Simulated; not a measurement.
**Si3N4 with carbon replacing N: field gradients at two levels of theory**

Cell: a supercell of Si3N4 (space group P6_3/m) built from an entry of the Crystallography Open Database (COD; perhaps a calculated or model structure), with the ions relaxed around the defect (PBE).

```cif
data_Si18CN23
_symmetry_space_group_name_H-M 'Pm'
_symmetry_Int_Tables_number 6
_cell_length_a 7.6044
_cell_length_b 8.7189
_cell_length_c 7.6044
_cell_angle_alpha 90.000
_cell_angle_beta 120.000
_cell_angle_gamma 90.000
loop_
_atom_site_label
_atom_site_type_symbol
_atom_site_symmetry_multiplicity
_atom_site_Wyckoff_symbol
_atom_site_fract_x
_atom_site_fract_y
_atom_site_fract_z
Si1 Si 1 b 0.4080 0.5000 0.2352
Si2 Si 2 c 0.4038 0.1673 0.2305
Si4 Si 2 c 0.1741 0.3330 0.4069
Si5 Si 1 a 0.1738 0.0000 0.4060
Si7 Si 1 b 0.7627 0.5000 0.1738
Si8 Si 2 c 0.7671 0.1666 0.1725
Si10 Si 2 c 0.5924 0.3332 0.7667
Si11 Si 1 a 0.5929 0.0000 0.7662
Si13 Si 1 b 0.8315 0.5000 0.5989
Si14 Si 2 c 0.8241 0.1668 0.5904
Si16 Si 2 c 0.2331 0.3341 0.8286
Si17 Si 1 a 0.2294 0.0000 0.8248
C C 1 b 0.3047 0.5000 0.9742
N20 N 2 c 0.2961 0.1638 0.9691
N22 N 2 c 0.3364 0.3312 0.3099
N23 N 1 a 0.3301 0.0000 0.3010
N25 N 1 b 0.0288 0.5000 0.3282
N26 N 2 c 0.0288 0.1660 0.3283
N28 N 2 c 0.7033 0.3325 0.0296
N29 N 1 a 0.6999 0.0000 0.0282
N31 N 1 b 0.6728 0.5000 0.7031
N32 N 2 c 0.6713 0.1662 0.7003
N34 N 2 c 0.9692 0.3305 0.6658
N35 N 1 a 0.9676 0.0000 0.6650
N37 N 1 b 0.6715 0.5000 0.3408
N38 N 2 c 0.6643 0.1656 0.3300
N40 N 2 c 0.3330 0.3290 0.6655
N41 N 1 a 0.3325 0.0000 0.6664
```

One atom of each set is listed; the run and its k-mesh use a cell of 42 atoms with edges of 7.60, 7.60, 8.72 Å.

First run. All values are calculated (DFT, PBE, plane waves and PAW, scalar-relativistic, 420 eV cutoff, Γ-centred 3×3×2 k-points, Fermi–Dirac smearing 0.01 eV, cell charge -1), not measured.

```tsv
site	V_zz (10²¹ V/m²)	η
Si1	-4.12	0.17
Si2	0.80	0.22
Si4	-0.99	0.66
Si7	1.94	0.68
Si13	1.57	0.04
Si16	-4.89	0.28
C	-1.17	0.26
N20	-4.44	0.16
N22	-4.92	0.17
N31	-5.07	0.08
N37	-4.47	0.27
N38	-4.93	0.04
N40	-4.71	0.19
N41	-5.04	0.04
```

Second run. The same atoms and settings, except that the functional is r2SCAN and the cutoff is 500 eV.

Q: Given the first result, estimate the second.

A: 

| site | V_zz | η | change of V_zz |
| --- | --- | --- | --- |
| Si1 | -4.13 | 0.16 | -0.01 |
| Si2 | 0.79 | 0.28 | -0.01 |
| Si4 | -0.98 | 0.67 | +0.01 |
| Si7 | 1.97 | 0.67 | +0.03 |
| Si13 | 1.56 | 0.08 | -0.01 |
| Si16 | -4.93 | 0.28 | -0.04 |
| C | -1.14 | 0.29 | +0.03 |
| N20 | -4.41 | 0.16 | +0.03 |
| N22 | -4.94 | 0.18 | -0.02 |
| N31 | -5.07 | 0.08 | 0.00 |
| N37 | -4.54 | 0.27 | -0.07 |
| N38 | -5.00 | 0.04 | -0.07 |
| N40 | -4.77 | 0.19 | -0.06 |
| N41 | -5.13 | 0.04 | -0.09 |

The largest change of V_zz is on N41, from -5.04 to -5.13. In per cent, |V_zz| changes by -1 to +2 on Si, -3 on C, -1 to +2 on N (all sites that start above 0.5). The table leaves out 14 of the 28 sites, with |V_zz| up to 5.20; their tensors move by 0.05 at most along any direction. The statements above cover all sites.

The defect repeats with the cell of 42 atoms, so it feels its images: sites between two images don't show the values beside a lone defect, and zeros or small values of η there can come from the images' arrangement. N and Si carry a gradient in the pure host already, so the values there aren't the defect's effect alone. The relaxation keeps the site symmetry m of the start, so the impurity can move only within its mirror plane; a start off the site could end lower. A uniform background compensates the cell's charge.
For the first run: The cell keeps the host's lattice, where the PBE pressure is 6 GPa (in a charged cell this depends on the convention for the mean potential).

Of two timed runs behind this (inputs of 42 atoms), the shorter took 2.1 min of wall time and the longer 2.6 min, on one thread of Intel Xeon Platinum 8488C (Sapphire Rapids). Launch command: `dft run input.yaml --threads 1 --pin off --max-ram 3072MiB --backend cpu --events-out ev --progress --plain --runs-dir out`. The machines were shared, and the program was a development build.
